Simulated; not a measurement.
## TiNi under changes of volume

One of the cells (13.340 Å³/atom); the others are scaled copies at fixed shape and fractional positions:

```
Ni Ti
1.0
     2.98807    0.00000    0.00000
     0.00000    2.98807    0.00000
     0.00000    0.00000    2.98807
Ni Ti
1 1
Direct
  0.00000 0.00000 0.00000
  0.50000 0.50000 0.50000
```

The cell comes from a database or a generator and needn't be the stable form of this composition.

| Item | Value |
| --- | --- |
| Program | unnamed code |
| Functional | LDA |
| Potentials or basis | all-electron LAPW, scalar-relativistic |
| Cutoff | 279 eV (chosen from the basis error) |
| Basis error allowed | 0.001 eV/atom |
| k mesh | 9 × 9 × 9 |
| Occupations | fermi-dirac, width 0.05 eV |
| Spin | collinear spin, ferromagnetic start |
| Starting moments | [1.0, 1.0] μB |

```csv
volume (Å³/atom),energy over the lowest point (meV/atom),pressure (GPa)
12.539,0.00,2.0
12.806,?,?
13.073,6.74,-5.6
13.340,18.91,-8.8
13.606,36.13,-11.6
13.873,57.87,-14.2
14.140,83.65,-16.5
```

Question: What does the run at 12.806 Å³/atom give?

Answer: Energy over the lowest point 0.22 meV/atom; pressure -2.0 GPa.

Worked out: A Birch-Murnaghan fit of order 3 (a polynomial in V^(-2/3)) to the other rows has its minimum at 12.66 Å³/atom with B0 = V·E''(V) = 192 GPa and B' = 4.4. It gives 0.19 meV/atom at 12.806 Å³/atom, against the run's 0.22, and -dE/dV = -2.1 GPa, against -2.0.

Energies are extrapolated to zero smearing.

Caveats: the starting moments weren't kept.

Run times: 7 timed runs behind this (LDA single point; inputs of 2 atoms) took 6.3 to 8.5 s of wall time each (median 6.8 s), on 2 threads of Intel Xeon 6975P-C (Granite Rapids). Launch command: `dft run input.yaml --threads 2 --pin off --max-ram 6144MiB --backend cpu --events-out ev --progress --plain --runs-dir out`. The hosts were shared, and the program was a development build.
